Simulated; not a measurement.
Runs of the program on SrCu2As2. Symmetry: I4/mmm, No. 139, tetragonal system. Conventional cell: a = 4.186 Å, b = 4.186 Å, c = 10.822 Å, α = 90.00°, β = 90.00°, γ = 90.00°. Around Sr (site symmetry 4/mmm) lie 8 As at 3.28 Å and 8 Cu at 3.42 Å. Around As (site symmetry 4mm) lie 4 Cu at 2.46 Å and 1 As at 2.81 Å. Cu (site symmetry -4m2) has 4 As at 2.46 Å as nearest neighbours. The cell is a database's computed one.

| task | level | cell | cutoff (eV) | smearing | points for each segment of the path | gap on the mesh (eV) | pressure (GPa) | largest force (eV/Å) |
| --- | --- | --- | --- | --- | --- | --- | --- | --- |
| band structure | RPBE | as given | 420 | fermi-dirac 0.05 eV | 14 | none | (a) | 0.27 |
| band structure | BLYP | as given | 420 | fermi-dirac 0.05 eV | 14 | none | 6.9 | 0.29 |
| single point | PBE | as given | 420 | gaussian 0.012 eV | - | none | (b) | 0.16 |
| band structure | r2SCAN | as given | 500 | fermi-dirac 0.05 eV | 14 | none | 0.1 | - |
| relaxation of cell and atoms | BLYP | relaxed | 420 | fermi-dirac 0.05 eV | - | - | 0.0 | - |

Alike in all rows: potentials or basis built-in PAW; no spin polarisation; k mesh 9 × 9 × 9.

Fill in the values left out.

(a) 4.6; (b) 2.0.

Caveats: the PAW data sets come from PBE, with cores solved anew for the run's functional, which leaves a small shift of forces and pressure (some runs); the plane-wave basis is chosen anew once the cell has moved, so the energies of steps on either side of that aren't comparable (some runs).

A k mesh can miss the band edges, and the runs leave out spin-orbit coupling on As, Sr.

A gap of «none» marks a metal or a gap under the smearing width.

Wall-clock times with 5 atoms in the input: PBE single point, 5.8 s; RPBE band structure, 14 s; BLYP band structure, 14 s; r2SCAN band structure, 25 s; BLYP cell relaxation, 53 s. They ran on 2 threads of Intel Xeon Platinum 8488C (Sapphire Rapids). Launch command: `dft run input.yaml --threads 2 --pin off --max-ram 5632MiB --backend cpu --events-out ev --progress --plain --runs-dir out`. This isn't a like-for-like benchmark. The hosts were shared, and the program was a development build.
